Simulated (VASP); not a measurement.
# CuCl2: single point with PBE

The system is CuCl2.

```xyz
3
Lattice="-2.2549 2.2549 6.8599 2.2549 -2.2549 6.8599 2.2549 2.2549 -6.8599" Properties=species:S:1:pos:R:3 pbc="T T T"
Cu    0.0000    0.0000    0.0000
Cl    2.2549    0.0000    0.0000
Cl    0.0000    2.2549    0.0000
```

Measurements of this composition are mostly on another form, of space group No. 12.

```json
{"Program": "VASP 6.6.1", "Task": "single point", "Functional": "PBE", "Potentials or basis": "VASP PAW PBE potentials, release 64 (Cu_GW, Cl_GW)", "Cutoff": "550 eV", "k mesh": "8 × 8 × 8", "Occupations": "gaussian, width 0.1 eV", "Spin": "no spin polarisation"}
```

* Pressure: 0.2 GPa
* Band gap on the k mesh: none (metal or under the smearing width)

Stress tensor (GPa, compression positive):
```
 0.39  0.00  0.00
 0.00  0.39  0.00
 0.00  0.00 -0.11
```

Levels at points of the mesh, in eV from the Fermi level:
```
           k point  band 10  band 11  band 12  band 13  band 14  band 15  band 16
(0.00, 0.00, 0.00)    -1.28    -0.97    -0.66    -0.66     3.21     5.76     8.06
(0.50, 0.00, 0.00)    -1.33    -0.53    -0.41    -0.32     6.47     6.54     8.04
(0.50, 0.50, 0.00)    -0.30    -0.30     0.23     1.97     5.36     8.25     8.38
(0.50, 0.50, 0.50)    -1.28    -0.97    -0.66    -0.66     3.28     6.08     7.32
```

Wall time 6.7 min on 1 thread of AMD EPYC 9R45 (Zen 5), with other jobs on the host, peak memory 0.56 GiB.

Caveat: an odd number of electrons without spin polarisation forces a metal; a magnetic or distorted state may lie lower; the run has no spin polarisation; semilocal functionals often make such compounds metallic where correlation or magnetic order opens a gap, which also shifts bond lengths. With open d or f shells a metallic result of PBE can be an artefact of self-interaction; +U or a hybrid may open a gap.
